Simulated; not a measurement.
The system is TaC.

```
Ta C
1.0
     0.00000    2.22300    2.22300
     2.22300    0.00000    2.22300
     2.22300    2.22300    0.00000
Ta C
1 1
Direct
  0.00000 0.00000 0.00000
  0.50000 0.50000 0.50000
```

```yaml
Program: an electronic-structure code
Task: relaxation of cell and atoms
Functional: B3LYP
Potentials_or_basis: built-in PAW
Cutoff: "420 eV (not typed: the program's choice for these potentials)"
k_mesh: 5 × 5 × 5
Occupations: fermi-dirac, width 0.05 eV
Spin: no spin polarisation
```

At the start: volume 10.99 Å³/atom.

Task: How do energy, volume and symmetry change on relaxing?

Result: It ends after 7 steps and the volume is 11.31 Å³/atom (+3.0 %); space group Fm-3m (No. 225, to 0.05 Å).

Step by step:
```tsv
step	energy change (eV)	largest force (eV/Å)	volume (Å³)
1	0.0000	0.0000	21.97
2	-0.0115	0.0000	23.01
3	-0.0189	0.0000	22.64
4	-0.0189	0.0000	22.62
5	-0.0201	0.0000	22.62
6	-0.0201	0.0000	22.63
7	-0.0201	0.0000	22.63
```

Final structure:
```cif
data_structure
_symmetry_space_group_name_H-M 'P 1'
_symmetry_Int_Tables_number 1
_cell_length_a 3.1747
_cell_length_b 3.1747
_cell_length_c 3.1747
_cell_angle_alpha 60.000
_cell_angle_beta 60.000
_cell_angle_gamma 60.000
_cell_volume 22.63
loop_
_atom_site_label
_atom_site_type_symbol
_atom_site_fract_x
_atom_site_fract_y
_atom_site_fract_z
_atom_site_occupancy
Ta1 Ta 0.00000 0.00000 0.00000 1
C1 C 0.50000 0.50000 0.50000 1
```

Caveat: the k mesh is coarse (spacing up to 0.49 Å⁻¹), so the values aren't converged, least of all with exact exchange; the plane-wave basis is chosen anew once the cell has moved, so the energies of steps on either side of that aren't comparable; the PAW data sets come from PBE, with cores solved anew for the run's functional, which leaves a small shift of forces and pressure.

Timing: the B3LYP cell relaxation behind this (2 atoms in its input) took 64 s (wall time) on 2 threads of Arm Neoverse N1, with a peak memory of 0.62 GiB. Launch command: `dft run input.yaml --threads 2 --pin off --max-ram 5632MiB --backend cpu --events-out ev --progress --plain --runs-dir out`. The host was shared, so the time is rough. The program was a development build.
